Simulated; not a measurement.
# Mg$_{2}$Si: stiffness from a series of strains

```yaml
crystal:
  lattice:
    - [0.00000, 3.19500, 3.19500]
    - [3.19500, 0.00000, 3.19500]
    - [3.19500, 3.19500, 0.00000]
  atoms:
    - { symbol: Mg, position: [0.25000, 0.25000, 0.25000] }
    - { symbol: Mg, position: [0.75000, 0.75000, 0.75000] }
    - { symbol: Si, position: [0.00000, 0.00000, 0.00000] }
```

Atom numbers follow the list: Mg1, Mg2, Si3.

The cell is COD entry 9009039, as deposited and not checked against the literature; nothing was relaxed. It differs from other determinations.

All numbers below come from DFT, PBEsol, all-electron LAPW, scalar-relativistic.

Numerical set-up: a Γ-centred 9×9×9 k mesh, Fermi–Dirac smearing of 0.05 eV, basis error target 0.5 meV/atom, no spin polarisation.

The strain is applied along the Cartesian axes of the cell as listed (the other components stay zero). Fractional coordinates are held (clamped ions).

σ is the change of stress from the unstrained cell, whose pressure is -1.63 GPa (positive in compression); in σ tension is positive, so slopes are stress–strain coefficients at that pressure.

Only quantities that a quadratic follows smoothly over the whole series are listed; rougher ones are left out.

```
    εzz  σzz (GPa)  σxx (GPa)
-0.0300      -3.47      -0.68
-0.0200      -2.27      -0.43
-0.0100      -1.11      -0.20
 0.0000       0.00       0.00
 0.0100       1.07       0.18
 0.0300       3.08       0.50
```

(1) Fit the series and read off the stiffness at zero strain.

(2) One run, at εzz = 0.0200, is withheld. Predict its row.

Answers

(1) Least-squares fits y = p0 + p1 x + p2 x² to the rows give σzz (GPa): p1 = 109, p2 = -220; σxx (GPa): p1 = 19.6, p2 = -100. So C11 = 109 GPa and C12 = 20 GPa, which gives B = (C11 + 2 C12)/3 = 50 GPa.

(2) The fits give 2.10, 0.35; the run gave 2.09, 0.35.

Cost: 7 timed runs behind this (inputs of 3 atoms) took 11 to 18 s of wall time each (median 15 s), on one thread of Arm Neoverse V1 or Arm Neoverse V2. Launch command: `dft run input.yaml --threads 1 --pin off --max-ram 6144MiB --backend cpu --events-out ev --progress --plain --runs-dir out`. The hosts were shared, so the times are rough. The program was a development build.
